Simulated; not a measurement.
Crystal: TaNi3.

```
Ta Ni
1.0
     0.00000    2.55115    3.70454
     2.54639    0.00000    3.70454
     2.54639    2.55115    0.00000
Ta Ni
1 3
Cartesian
  0.0000 0.0000 0.0000
  3.8196 3.8267 5.5568
  1.2732 1.2756 1.8523
  2.5464 2.5511 3.7045
```

The cell comes from a database or a generator and needn't be the stable form of this composition.

Base run:

| Item | Value |
| --- | --- |
| Program | unnamed code |
| Functional | PBEsol |
| Potentials or basis | all-electron LAPW, scalar-relativistic |
| Cutoff | 298 eV (chosen from the basis error) |
| Basis error allowed | 0.002 eV/atom |
| k mesh | 8 × 8 × 8 |
| Occupations | fermi-dirac, width 0.05 eV |
| Spin | collinear spin, ferromagnetic start |
| Starting moments | [0.0, 1.0, 1.0, 1.0] μB |

Its results: pressure -2.6 GPa; net moment 0.00 μB per cell.

Q: The run is repeated on the same cell with these changes: functional from PBEsol to r2SCAN. What comes out?

A: Pressure -0.5 GPa; net moment 0.00 μB per cell.

Caveats: the starting moments weren't kept.

Wall-clock times with 4 atoms in the input: PBEsol band structure, 83 s; r2SCAN band structure, 2 min. They ran on 4 threads of Arm Neoverse V2. This isn't a like-for-like benchmark. The hosts were shared, and the program was a development build.
